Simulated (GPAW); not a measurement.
CuTe in GPAW: convergence with bands over the usual count

The system is CuTe.

```
Te Cu
1.0
     3.15500    0.00000    0.00000
     0.00000    4.09200    0.00000
     0.00000    0.00000    6.95600
Te Cu
2 2
Cartesian
  1.5775 2.0460 5.4166
  0.0000 0.0000 1.5394
  1.5775 0.0000 3.8070
  0.0000 2.0460 3.1490
```

- Program: GPAW 26.7.0
- Task: convergence study
- Functional: PBE
- Potentials or basis: GPAW PAW data sets (gpaw-data 1.2.1)
- Cutoff: 600 eV
- Basis: pw
- k mesh: 5 × 4 × 3
- Occupations: fermi-dirac, width 0.05 eV
- Spin: no spin polarisation

These are the settings of the first run; the series varies bands over the usual count, with any setting tied to it.

Hardware: 1 thread of Arm Neoverse V2, with other jobs on the host.

| bands over the usual count | energy less the tightest run, at zero smearing (meV/atom) | SCF cycles | CPU time (s) | peak memory (GiB) |
| --- | --- | --- | --- | --- |
| 0.72 | 0.00 | 12 | 22 | 0.18 |
| 0.8 | 0.00 | 12 | 24 | 0.18 |
| 0.9 | 0.00 | 14 | 34 | 0.19 |
| 1 | 0.00 | 14 | 36 | 0.19 |
| 1.3 | 0.00 | 13 | 43 | 0.2 |
| 1.7 | 0.00 | 13 | 60 | 0.21 |
| 2.5 | 0.00 | 13 | 92 | 0.24 |

Against the tightest run, the energy stays within 1 meV/atom from 0.72 on. The tightest run that finished is the yardstick and may itself not be fully converged.

Caveat, for the tightest run too: the k mesh is coarse (spacing up to 0.40 Å⁻¹), so the values aren't converged. Spin-orbit coupling is left out, which matters for the levels of Te.
